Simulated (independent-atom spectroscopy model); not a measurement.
Calculated for a thin film: kinematic factor at the mean atomic weight, Rutherford cross section in the laboratory frame with L'Ecuyer screening, area = atoms × cross section. Energy loss, isotope splitting and nuclear resonances are left out, resolution is ideal, and atoms about as light as the ion give no peak. Conditions: 1 MeV ⁴He ions, scattering angle 165°.

Problem. Every element of the compound shows at least one peak. Which elements are present, and in what ratio?

| energy (keV) | relative intensity |
| --- | --- |
| 431 | 60.0 |
| 668 | 40.8 |
| 704 | 100.0 |

In this model the signal per atom, relative to the largest, is 0.172 for the peak at 431, 0.815 for the peak at 668, 1.00 for the peak at 704.

Solution. KSc₂F₇. Assignments: 431 F, 668 K, 704 Sc. Intensity over signal per atom gives F 60.0/0.172 ≈ 350, K 40.8/0.815 ≈ 50, Sc 100.0/1.00 ≈ 100, in the ratio 7 : 1 : 2.
